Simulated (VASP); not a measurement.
**TiS under changes of volume**

One of the cells (15.167 Å³/atom); the others are scaled copies at fixed shape and fractional positions:

```
CELL_PARAMETERS angstrom
3.28881 0.00000 0.00000
-1.64440 2.84819 0.00000
0.00000 0.00000 3.23837
ATOMIC_POSITIONS crystal
Ti 0.66667 0.33333 0.00000
S 0.00000 0.00000 0.50000
```

The cell comes from a database or a generator and needn't be the stable form of this composition.

- Program: VASP 6.6.1
- Functional: PBE
- Potentials or basis: VASP PAW PBE potentials, release 64 (Ti_sv, S)
- Cutoff: 520 eV
- k mesh: 9 × 9 × 8
- Occupations: fermi-dirac, width 0.05 eV
- Spin: no spin polarisation

| volume (Å³/atom) | energy over the lowest point (meV/atom) | pressure (GPa) |
| --- | --- | --- |
| 13.978 | ? | ? |
| 14.275 | 10.72 | 6.7 |
| 14.572 | 1.40 | 3.3 |
| 15.167 | 0.00 | -2.5 |
| 15.465 | 6.76 | -4.9 |
| 15.762 | 17.83 | -7.1 |

Problem. What does the run at 13.978 Å³/atom give?

Solution. Energy over the lowest point 26.65 meV/atom; pressure 10.4 GPa.

Worked out: A Birch-Murnaghan fit of order 3 (a polynomial in V^(-2/3)) to the other rows has its minimum at 14.90 Å³/atom with B0 = V·E''(V) = 142 GPa and B' = 4.4 at fixed shape and positions, which overstates the stiffness. It gives 26.65 meV/atom at 13.978 Å³/atom, against the run's 26.65, and -dE/dV = 10.5 GPa, against 10.4.

Energies are extrapolated to zero smearing.

Run times: 6 timed runs behind this (PBE equation of state; inputs of 2 atoms) took 16 to 27 s of wall time each (median 21 s), on one MPI rank of Intel Xeon Platinum 8488C (Sapphire Rapids). Launch command: `mpirun -np 1 vasp_std > vasp.out`. The hosts were shared, so the times are rough.
